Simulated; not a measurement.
The system is CuO.

```
CELL_PARAMETERS angstrom
2.30558 -1.72961 0.07281
2.31576 1.74354 0.04815
-0.70809 -0.03897 5.12907
ATOMIC_POSITIONS crystal
Cu 0.01425 0.47965 0.06043
Cu 0.47088 0.15407 0.47412
O 0.56927 0.29603 0.26394
O 0.44560 0.57025 0.70150
```

The cell isn't the ideal one: all atoms moved at random, sigma 0.25 Å a component, cell strained at random, sigma 0.03.

Base run:

| Quantity | Value |
| --- | --- |
| Program | unnamed code |
| Functional | PBE |
| Potentials or basis | built-in PAW |
| Cutoff | 420 eV (not typed: the program's choice for these potentials) |
| k mesh | 10 × 10 × 5 |
| Occupations | fermi-dirac, width 0.05 eV |
| Spin | no spin polarisation |
| Hubbard terms | Cu d U = 3 eV |

Its results: band gap on the k mesh none (metal or under the smearing width); pressure 98.6 GPa; largest force 42.448 eV/Å.

**Question.** The run is repeated on the same cell with these changes: hubbard terms from Cu d U = 3 eV to none; hubbard projectors from ortho-atomic (the default) to none. What comes out?

**Answer.** Band gap on the k mesh none (metal or under the smearing width); pressure 97.2 GPa; largest force 42.017 eV/Å.

Caveats: the cell as given lies far from equilibrium; the run has no spin polarisation; forces of over 1 eV/Å show positions far from the minimum, so gaps and moduli don't describe the material at rest; U without spin polarisation on a metal has little footing (some runs); semilocal functionals often make such compounds metallic where correlation or magnetic order opens a gap, which also shifts bond lengths (some runs).

Wall-clock times with 4 atoms in the input: PBE band structure, 31 s; PBE+U band structure, 38 s. They ran on 2 threads of Intel Xeon Platinum 8259CL (Skylake/Cascade Lake). Launch command: `dft run input.yaml --threads 2 --pin off --max-ram 5632MiB --backend cpu --events-out ev --progress --plain --runs-dir out`. Each time covers all that its run computed. The hosts were shared with other jobs. The program was a development build.
